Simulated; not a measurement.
InAs, DFT, PBE, all-electron LAPW, scalar-relativistic, run on 1 thread of Arm Neoverse V1 on a shared host.

The cell is COD entry 1537448, as deposited and not checked against the literature; nothing was relaxed. It is an old determination, and later ones may differ. The listed cell was then made from it by scaling, straining or moving an atom.

Command: `dft run input.yaml --threads 1 --pin off --max-ram 2048MiB --backend cpu --events-out ev --progress --plain --runs-dir out`

```yaml
crystal:
  lattice:
    - [0.0, 2.9934524569, 2.9934524569]
    - [2.9934524569, 0.0, 2.9934524569]
    - [2.9934524569, 2.9934524569, 0.0]
  atoms:
    - { symbol: In, position: [0.0, 0.0, 0.0] }
    - { symbol: As, position: [0.75, 0.75, 0.75] }
kpoints:
  mp_grid: { grid: [10, 10, 10] }
scf:
  occupations: { method: fermi_dirac, width: 0.08 }
hamiltonian:
  xc: pbe
  pseudopotentials: { kind: all_electron, lapw: { basis_error: 0.00025 } }
output:
  forces: true
  stress: true
  eigenvalues: true
```

Question: How large is the problem that the program sets up?

Answer: 47 irreducible k-points, 725 plane waves at Γ, 33 bands.

Question: Estimate the wall time and the peak memory.

Answer: 44 s of wall time for 7 SCF iterations, with a peak of 0.42 GiB. Times on shared machines scatter by tens of per cent.

Question: And the same cell and mesh by PAW with the default files, asked for forces, stress, eigenvalues, efg, on the same hardware?

Answer: 5.8 s, peak memory 0.4 GiB.
